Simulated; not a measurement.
**Cu₂WS₄: reading a single point**

```yaml
crystal:
  lattice:
    - [0.00000, 5.46099, 0.00000]
    - [5.46099, 0.00000, 0.00000]
    - [2.73050, 2.73050, -5.04980]
  atoms:
    - { symbol: W, position: [0.00000, 0.00000, 0.00000] }
    - { symbol: Cu, position: [0.00000, 0.50000, 0.00000] }
    - { symbol: Cu, position: [0.50000, 0.00000, 0.00000] }
    - { symbol: S, position: [0.35700, 0.35700, 0.76220] }
    - { symbol: S, position: [0.64300, 0.11920, 0.23780] }
    - { symbol: S, position: [0.88080, 0.88080, 0.76220] }
    - { symbol: S, position: [0.11920, 0.64300, 0.23780] }
```

Single point with LDA, no spin polarisation. Cutoff 420 eV, PAW datasets, 5×5×5 Γ-centred k mesh, fermi-dirac filling (width 0.1 eV).

(1) Is it stable against the elements?

(2) Is the cell too large or too small?

(3) Describe some of the short contacts.

(4) Is there a gap, and of what kind?

(5) Where is the largest force?

(6) What is the character of the valence top and the conduction bottom?

(7) Which element gives electrons and which takes them?

Origin: a database entry at a rescaled volume. Caveats: no spin-orbit coupling, which can shift this gap by tenths of an eV.

Answers

(1) -0.43 eV an atom against the elements' usual phases (free molecules for gases, crystals otherwise, with no correction for O₂ or N₂), so it is bound against them; other compounds may still compete. Relaxing would lower it.

(2) The pressure is 0.1 GPa (compression positive), so with the atoms held at these fractions the cell is close to zero pressure; the forces are large, so a full relaxation may end otherwise. The principal stresses -1.2, -1.2, 2.6 GPa differ, so its shape would change too.

(3) Cu–S at 2.28 Å: least valence density 0.53 e/Å³ and ELF 0.31 there. W–S at 2.20 Å is left out, since its least density falls inside a PAW sphere. These are pseudo-fields; inside the PAW spheres they differ from the all-electron ones.

(4) The gap is 1.16 eV, indirect (the least direct gap found is 1.83 eV). A semilocal functional usually gives too small a gap.

(5) The largest is on S6 (and as large on other atoms): 0.91 eV/Å, components (-0.37, -0.37, 0.74). It makes 158° with the line to a nearest neighbour, W1 at 2.20 Å, pointing away from it.

(6) Within 0.7 eV of the edges, the states project mainly on S p (61 %) and Cu d (34 %) below the gap and on W d (51 %) and S p (31 %) above it.

(7) Bader charges in e: Cu +0.43, W +1.50, S -0.59. In the mean W gives up most and S takes most.

The run behind this (7 atoms in its input) took 80 s of wall time on one thread (processor not recorded). The program was a development build.
